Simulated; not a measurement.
A plane-wave DFT run (scalar-relativistic PAW potentials unless the input names others): input and command.

```yaml
crystal:
  lattice:
    - [4.8695756915, 0.0, 0.0]
    - [-2.4347878458, 4.2171762546, 0.0]
    - [0.0, 0.0, 11.62589607]
  atoms:
    - { symbol: Bi, position: [0.3333333333, 0.6666666667, 0.25] }
    - { symbol: Bi, position: [0.6666666667, 0.3333333333, 0.75] }
basis:
  ecutwfc: 420
kpoints:
  mp_grid: { grid: [1, 1, 1] }
hamiltonian:
  xc: pbesol
scf:
  occupations: { method: gaussian, width: 0.1 }
  max_iter: 50
output:
  forces: true
  eigenvalues: true
  stress: true
```

```bash
dft run input.yaml --threads 1 --pin off --max-ram 1331MiB --backend cpu --events-out ev --progress --plain --runs-dir out
```

Abridged log:
```
Basis set: ecut = 420 eV, 4665 PW (Γ), exchange–correlation on 72×72×160 points (8 copies of the dense FFT grid, shifted against one another)
Bands: 19, of which v1, the nominal top of the filled ones, is band 15 counted from 1 (14 counted from 0)
Symmetry: 24 space group operations
k-points: 1
SCF iter   1: F=—  HF=-24475.468766 eV  |F-HF|=—  |Δ(HF+E_count)|=         —  Δρ=1.56e-2  dr2=1.55e0  ethr=1.77e-3  ⟨swp⟩=7.0  Hψ=105  notcnv=0
SCF iter   2: F=—  HF=-24474.925413 eV  |F-HF|=—  |Δ(HF+E_count)|=   5.43e-1  Δρ=6.37e-3  dr2=2.36e-1  ethr=1.77e-3  ⟨swp⟩=3.0  Hψ=46  notcnv=0
SCF iter   3: F=—  HF=-24474.982114 eV  |F-HF|=—  |Δ(HF+E_count)|=   5.67e-2  Δρ=3.37e-3  dr2=5.63e-2  ethr=7.86e-4  ⟨swp⟩=3.0  Hψ=38  notcnv=0
SCF iter   4: F=—  HF=-24474.978602 eV  |F-HF|=—  |Δ(HF+E_count)|=   3.51e-3  Δρ=1.92e-3  dr2=1.47e-2  ethr=1.88e-4  ⟨swp⟩=2.0  Hψ=38  notcnv=0
SCF iter   5: F=—  HF=-24474.973963 eV  |F-HF|=—  |Δ(HF+E_count)|=   4.64e-3  Δρ=5.94e-4  dr2=1.72e-3  ethr=4.88e-5  ⟨swp⟩=2.0  Hψ=33  notcnv=0
SCF iter   6: F=—  HF=-24474.974888 eV  |F-HF|=—  |Δ(HF+E_count)|=   9.24e-4  Δρ=8.72e-5  dr2=2.52e-5  ethr=5.75e-6  ⟨swp⟩=2.0  Hψ=27  notcnv=0
SCF iter   7: F=—  HF=-24474.974948 eV  |F-HF|=—  |Δ(HF+E_count)|=   6.05e-5  Δρ=1.43e-5  dr2=3.62e-7  ethr=8.40e-8  ⟨swp⟩=3.0  Hψ=37  notcnv=0
SCF iter   8: F=-24474.974950 eV  HF=-24474.974950 eV  |F-HF|=9.47e-9  |Δ(HF+E_count)|=   1.41e-6  Δρ=1.43e-6  dr2=4.38e-9  ethr=3.33e-10  ⟨swp⟩=8.0  Hψ=114  notcnv=0
SCF 1 converged in 8 iterations: F = -24474.974950 eV  dr2 = 4.38e-9
SCF converged after 8 iterations
Free energy (F): -24474.974950 eV
Harris-Foulkes:  -24474.974950 eV  (|F-HF|=9.47e-9)
Internal energy: -24474.795945 eV  (E = F + TS)
E sigma→0 (E₀):  -24474.885447 eV
Entropy (-TS):   -0.179005 eV (-89.502 meV/atom)
Fermi energy:    -0.002272 eV
--- Forces (eV/Å), atoms counted from 1 ---
  atom   1  Bi     0.00000000     0.00000000     0.00000000
  atom   2  Bi     0.00000000     0.00000000     0.00000000
--- Stress (GPa, compression-positive) ---
       -0.576814       0.000000       0.000000
        0.000000      -0.576814       0.000000
        0.000000       0.000000       0.264215
  P = ⅓ Tr σ = -0.2965 GPa (-2.965 kbar)
```

What is wrong with this input?

The fault is one k-point for a small cell (kpoints.mp_grid.grid: [12, 12, 4] → [1, 1, 1], the first being the value of the sound run). Setting it back cures it. The run converged all the same, with an energy at zero smearing 1.5 eV/atom above the reference's, pressure -0.30 GPa, largest force 0.000 eV/Å, no gap on the mesh, so convergence alone doesn't show that an input is right. A reference run from the same start on usual settings converged with pressure -2.66 GPa, largest force 0.000 eV/Å, no gap on the mesh.

Time and hardware: of two timed runs behind this (inputs of 2 atoms), the shorter took 2.4 s of wall time and the longer 25 s, on one thread (processor not recorded). For example: PBEsol single point, 25 s. The program was a development build.
